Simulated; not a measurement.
The system is SiO2.

```xyz
12
Lattice="8.2771 0.0000 0.0000 0.0000 4.4043 2.4810 0.0000 -4.4043 2.4810" Properties=species:S:1:pos:R:3 pbc="T T T"
Si    0.5187    1.4465    2.4589
Si    4.6573   -1.4465    2.4589
Si    3.6198    1.4465    2.4589
Si    7.7583   -1.4465    2.4589
O     7.9185    1.9088    3.7283
O     4.1385    0.0000    1.9679
O     0.3586   -1.9088    3.7283
O     6.2078   -1.3758    2.8908
O     3.7800   -1.9088    3.7283
O     2.0693    1.3758    2.8908
O     4.4971    1.9088    3.7283
O     0.0000    0.0000    1.9679
```

The cell comes from a database or a generator and needn't be the stable form of this composition.

```yaml
Program: an electronic-structure code
Task: relaxation of cell and atoms
Functional: RPBE
Dispersion: D3(BJ)
Potentials_or_basis: built-in PAW
Cutoff: "420 eV (not typed: the program's choice for these potentials)"
k_mesh: 4 × 6 × 6
Occupations: fermi-dirac, width 0.05 eV
Spin: no spin polarisation
```

At the start: volume 15.07 Å³/atom.

Where does the relaxation end?

It ends after 10 steps and the volume is 13.85 Å³/atom (-8.1 %); space group Ama2 (No. 40, to 0.05 Å).

The path:
```
step  energy change (eV)  largest force (eV/Å)  volume (Å³)
   1              0.0000                0.4100       180.89
   2             -0.0291                0.3259       181.48
   3             -0.0996                0.0709       180.92
   4             -0.2333                0.1309       168.02
   5             -0.2349                0.0555       167.86
   6             -0.2356                0.0300       167.68
   7             -0.2356                0.0009       167.71
   8             -0.2118                0.0010       167.71
   9             -0.2177                0.0040       166.24
  10             -0.2134                0.0040       166.24
```

Final structure:
```
Si O
1.0
     8.12964    0.00000    0.00000
     0.00000    4.28884    2.38389
     0.00000   -4.28884    2.38389
Si O
4 8
Direct
  0.06317 0.65789 0.33281
  0.56317 0.33281 0.65789
  0.43683 0.65789 0.33281
  0.93683 0.33281 0.65789
  0.94143 0.95878 0.55485
  0.50000 0.35331 0.35331
  0.05857 0.55485 0.95878
  0.75000 0.46733 0.76339
  0.44143 0.55485 0.95878
  0.25000 0.76339 0.46733
  0.55857 0.95878 0.55485
  0.00000 0.35331 0.35331
```

Caveat: the plane-wave basis is chosen anew once the cell has moved, so the energies of steps on either side of that aren't comparable; the pressure holds a Pulay correction of +0.5 GPa for the finite cutoff; the PAW data sets come from PBE, with cores solved anew for the run's functional, which leaves a small shift of forces and pressure.

The RPBE+D3(BJ) cell relaxation behind this (12 atoms in its input) took 2.3 min on 4 threads of Arm Neoverse N1, with a peak memory of 0.62 GiB. The command was `dft run input.yaml --threads 4 --pin off --max-ram 11264MiB --backend cpu --events-out ev --progress --plain --runs-dir out`. The host was shared, so the time is rough. The program was a development build.
